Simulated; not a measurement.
Runs of the program on TiClO. The structure is orthorhombic, space group Pmmn (No. 59). The conventional cell has a = 3.380 Å, b = 3.790 Å, c = 8.030 Å, α = 90.00°, β = 90.00°, γ = 90.00°. Ti (site symmetry mm2) has 2 O at 1.95 Å as nearest neighbours. Cl (site symmetry mm2) is surrounded by 2 Ti at 2.32 Å. O (site symmetry mm2) has 2 Ti at 1.95 Å as nearest neighbours.

| task | level | potentials or basis | k mesh | cutoff (eV) | smearing | basis error allowed | mesh quality | gap on the mesh (eV) | pressure (GPa) | largest force (eV/Å) |
| --- | --- | --- | --- | --- | --- | --- | --- | --- | --- | --- |
| band structure | r2SCAN | all-electron LAPW, scalar-relativistic | 8 × 7 × 4 | 377 | fermi-dirac 0.05 eV | 0.002 eV/atom | not flagged | - | 0.0 | 1.70 |
| band structure | LDA | all-electron LAPW, scalar-relativistic | 8 × 7 × 4 | 376 | fermi-dirac 0.05 eV | 0.002 eV/atom | not flagged | - | -5.3 | (b) |
| density of states | PBEsol | all-electron PAW datasets made for the crystal | 8 × 7 × 4 | 420 | fermi-dirac 0.05 eV | - | not flagged | none | -1.8 | 1.84 |
| single point | PBEsol | all-electron LAPW, scalar-relativistic | 5 × 4 × 2 | 377 | fermi-dirac 0.03 eV | 0.002 eV/atom | coarse | none | -1.9 | (a) |
| phonons | PBEsol | all-electron LAPW, scalar-relativistic | 8 × 7 × 4 | 401 | fermi-dirac 0.05 eV | 0.002 eV/atom | not flagged | none | - | 1.84 |
| single point | PBEsol | all-electron LAPW, scalar-relativistic | 8 × 7 × 4 | 408 | fermi-dirac 0.05 eV | 0.001 eV/atom | not flagged | none | -1.8 | 1.84 |
| band structure | PBEsol | all-electron LAPW, scalar-relativistic | 8 × 7 × 4 | 377 | fermi-dirac 0.05 eV | 0.002 eV/atom | not flagged | - | -1.8 | 1.84 |

Alike in all rows: no spin polarisation; cell as given.

Question: Estimate the missing entries.

Answer: (a) 1.90; (b) 1.93.

Caveats: some runs use coarse meshes; the cell's inner coordinates are idealised or old, which leaves forces on the atoms; semilocal functionals often make such compounds metallic where correlation or magnetic order opens a gap, which also shifts bond lengths; this functional lacks dispersion, which binds the layers, so the pressure and a relaxed spacing across them are unreliable (some runs); the program warned that the printed levels may be off, so bands, gaps and densities of states are rough (some runs); the k mesh is thin for a metal, which can move the energy by tens of meV per atom (some runs); a metal's response needs a denser mesh (some runs); some modes are imaginary (some runs).

A k mesh can miss the band edges.

A gap of «none» marks a metal or a gap under the smearing width.

Not every run made on this cell is shown here.

Run times: 7 timed runs behind this took 42 s to 21 min of wall time each (median 50 s), on 4 threads of various Arm Neoverse and Intel Xeon processors. For example: LDA band structure (6 atoms), 42 s; r2SCAN band structure (6 atoms), 47 s; PBEsol band structure (6 atoms), 50 s; PBEsol single point (2 runs, 6 atoms), 49 to 60 s each; PBEsol phonon run, 21 min. Launch command: `dft run input.yaml --threads 4 --pin off --max-ram 12288MiB --backend cpu --events-out ev --progress --plain --runs-dir out`. This isn't a like-for-like benchmark. The hosts were shared, and the program was a development build.
